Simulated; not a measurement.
TiSi:

```
Ti Si
1.0
     3.79895    0.00000    0.00000
     0.00000    1.80670    2.13948
     0.00000   -1.80670    2.13948
Ti Si
1 1
Direct
  0.00000 0.04484 0.04484
  0.50000 0.55666 0.55666
```

The cell comes from a database or a generator and needn't be the stable form of this composition.

A run of the program on this cell left the log below. Logs are shortened: lines on timing, memory, paths and dates and some standing lists are left out, and cuts for length are marked.

```text
Warning: RAYON_NUM_THREADS=1 ignored (pool sized by the plan → 1); use --threads N
The last accepted step is kept in <dir> (removed where the run ends without a failure and the disk answers)
LAPW: plane waves up to 8.115 Å⁻¹, error target 1.0e-3 eV per atom; small_component_spin mean_spin; Si in spheres of 1.185 Å, 12 of its electrons in bands, Dirac shells []; Ti in spheres of 1.358 Å, 12 of its electrons in bands, Dirac shells [] (how accurate: hamiltonian.pseudopotentials.lapw.basis_error, Limitations)
Engine: dft, x86_64-unknown-linux-gnu
Pseudopotentials: kind: all_electron
Pseudopotential: Ti, LAPW, valence charge 12, lapw/all_electron/scalar/gaussian/Ti, Koelling and Harmon's equation, gaussian nucleus
Pseudopotential: Si, LAPW, valence charge 12, lapw/all_electron/scalar/gaussian/Si, Koelling and Harmon's equation, gaussian nucleus
Functional definition: PBEsol
  exchange = pbesol_x
  correlation = pbesol_c
Crystal: 2 atoms, lattice volume = 29.369 Å³
Basis set: ecut = 250.89411634967132 eV, 261 PW (Γ), exchange–correlation at level 2
Bands: 16, of which v1, the nominal top of the filled ones, is band 12 counted from 1 (11 counted from 0)
Symmetry: 4 space group operations
Space group: Amm2 (ITA 38), of the structure as read, at distance tolerance 3.1e-5 Å
k-points: 124 of 700 (time reversal used)
Non-local potential: Ti, projectors of the file, none
Non-local potential: Si, projectors of the file, none
Initial density: superposition of atomic densities (chi_scale 0.1, normalization cell, long waves kept (reshape's long-wave potential 0.00 eV rms))
Initial wavefunctions: plane waves of lowest kinetic energy (no species holds an atomic orbital)
Functional: x = pbesol(κ = 0.804, μ = 0.12345679012345678), c = pbesol(β = 0.046)
iter 1 solved again at ethr=8.13e-4 eV; its pass at ethr=1.00e-1 eV (dr2=1.95e-1 eV) is discarded
SCF iter   1: F=—  HF=-31086.954634 eV  |F-HF|=—  |Δ(HF+E_count)|=         —  Δρ=2.52e-2  dr2=1.95e-1  ethr=8.13e-4  ⟨swp⟩=2.6  Hψ=13924  notcnv=0
preconditioner: auto → none  [metal: Δε(μ)=0.033 eV  Ē_g=6.348 eV  σ=0.050 eV  W_gap=0.16  n_scr=6 (ndim 8)  ℏωp=19.4 eV  f_vac=0.000  D(μ)=1.06/eV (n_scr^D=6)  sad-step TF]
SCF iter   2: F=—  HF=-31086.838813 eV  |F-HF|=—  |Δ(HF+E_count)|=   1.16e-1  Δρ=1.80e-2  dr2=2.22e-1  ethr=8.13e-4  ⟨swp⟩=2.7  Hψ=6234  notcnv=0
SCF iter   3: F=—  HF=-31086.822283 eV  |F-HF|=—  |Δ(HF+E_count)|=   1.65e-2  Δρ=1.49e-2  dr2=1.36e-1  ethr=8.13e-4  ⟨swp⟩=3.0  Hψ=6883  notcnv=0
iter 4 solved again at ethr=1.27e-5 eV; its pass at ethr=5.67e-4 eV (dr2=3.06e-3 eV) is discarded
[... 77 lines left out ...]
relax step   7: F+E_penalty+E_count = -31086.62113510 eV  Δ(F+E_penalty+E_count) = -1.665e-5 eV  max|allowed force component| = 1.092e-4 eV/Å  Δτ_max = 0.0000 Å  P = +19.998 GPa  Ω = 25.265 Å³  stress off target by 1.44e-2 GPa  SCF on the basis re-selected at this cell (its energy is not comparable with the rows above)  (3 SCF iters)
basis re-selected at this cell: Δ(F+E_penalty+E_count) = -1.665e-5 eV, ΔP = -0.001 GPa vs the last step (what re-selecting the basis moved, after the strain that the cell walked since its last selection, with what the two solves' SCF thresholds leave and, on support functions, any second-order correction that the steps lacked; it is no measure of the basis error at this ecutwfc). The dense FFT grid was sized anew with the basis: this SCF ran on 24×16×16 points, the steps before it on 20×16×16, so part of this shift can come from that change (see relax.cell in the input reference). This SCF's stress stands 1.44e-2 GPa from its target on what of the cell is left free (relax.cell.stress_tol is 5.00e-2 GPa) and its largest allowed force component is 1.09e-4 eV/Å (relax.f_tol is 2.00e-2 eV/Å): within both
SCF converged after 3 iterations
Free energy (F): -31086.621135 eV
Harris-Foulkes:  -31086.621135 eV  (|F-HF|=1.33e-8)
Internal energy: -31086.613600 eV  (E = F + TS)
E sigma→0 (E₀):  -31086.617367 eV
Entropy (-TS):   -0.007535 eV (-3.768 meV/atom)
Fermi energy:    16.994683 eV
--- Per-component energies (eV) ---
  E_band       = -740.885711
  E_kinetic    = 31336.732551
  E_xc         = -1680.763706
  E_electrostatic = -60742.582445  (all electrons and nuclei)
  E_smearing   = -0.007535  (= −TS)
  E_closure    = 0.000000  (closes the sum)
  E_atoms      = -31072.565870  (free atoms, spherical and without spin; not in F)
  Σ components = -31086.621135   (vs F -31086.621135, Δ=0.00e0)
  Basis errors (estimates in eV, not in F): energy 1.7e-4 per atom: plane waves 1.3e-4 (7.1e-5 summed), levels above the bands 5.2e-26, relativity 6.1e-9, radial functions 3.3e-5, core shells 6.8e-7; eigenvalues (radial functions only) 4.4e-7; not estimated: angular momenta, meshes, grids; target (lapw.basis_error) 1.0e-3; muffin-tin radii Si 1.127 Å, Ti 1.292 Å
--- Forces (eV/Å), atoms counted from 1 ---
  atom   1  Ti     0.00000000     0.00000000     0.00010913
  atom   2  Si    -0.00000000    -0.00000000    -0.00010922
  max |Σ_I F_I| component: 9.04e-8 eV/Å
--- Stress (GPa, compression-positive) ---
       19.993413      -0.000000       0.000000
       -0.000000      19.985559       0.000000
        0.000000       0.000000      20.013611
  P = ⅓ Tr σ = 19.9975 GPa (199.975 kbar)
--- Relaxed structure (6 steps of the walk, 6 accepted, 1 SCFs on fresh bases) ---
  F+E_penalty+E_count = -31086.62113510 eV   max|allowed force component| = 1.092e-4 eV/Å   (the final SCF, on the basis selected at the relaxed cell)
  cell:  # Å, volume = 25.2651 Å³
    - [3.7062390840793604, 7.478259568655429e-18, 2.3239275255398535e-17]
    - [1.6644323730222855e-17, 1.742628853301656, 1.9559237657172035]
    - [9.531330569266467e-18, -1.742628853301656, 1.9559237657172035]
  atoms:
    - { symbol: Ti, position: [-3.6946687804316434e-19, 0.050745085995059225, 0.050745085995059225] }
    - { symbol: Si, position: [0.5, 0.5507549140049408, 0.5507549140049408] }
```

Problem. Write the input and the command behind it.

Solution. Relaxation of cell and atoms with PBEsol, no spin polarisation. The files as run (others can give the same):

input.yaml
```yaml
crystal:
  lattice:
    - [3.798949, 0.0, 0.0]
    - [0.0, 1.806697, 2.139481]
    - [0.0, -1.806697, 2.139481]
  atoms:
    - { symbol: Ti, position: [0.0, 0.044836, 0.044836] }
    - { symbol: Si, position: [0.5, 0.556664, 0.556664] }
kpoints:
  mp_grid: { grid: [7, 10, 10] }
scf:
  occupations: { method: fermi_dirac, width: 0.05 }
hamiltonian:
  xc: pbesol
  pseudopotentials: { kind: all_electron, lapw: { basis_error: 0.001 } }
output:
  forces: true
  stress: true
relax:
  f_tol: 0.02
  max_steps: 60
  cell: { p_target: 20 }
```

Potentials or basis: all-electron LAPW, scalar-relativistic.
Run with:
```sh
$ dft run input.yaml --threads 1 --pin off --max-ram 3072MiB --backend cpu --events-out ev --progress --plain --runs-dir out
```

The PBEsol cell relaxation behind this (2 atoms in its input) took 3.2 min (wall time) on one thread of Intel Xeon at 2.5 GHz (Skylake/Cascade Lake), with a peak memory of 0.4 GiB. The host was shared, and the program was a development build.
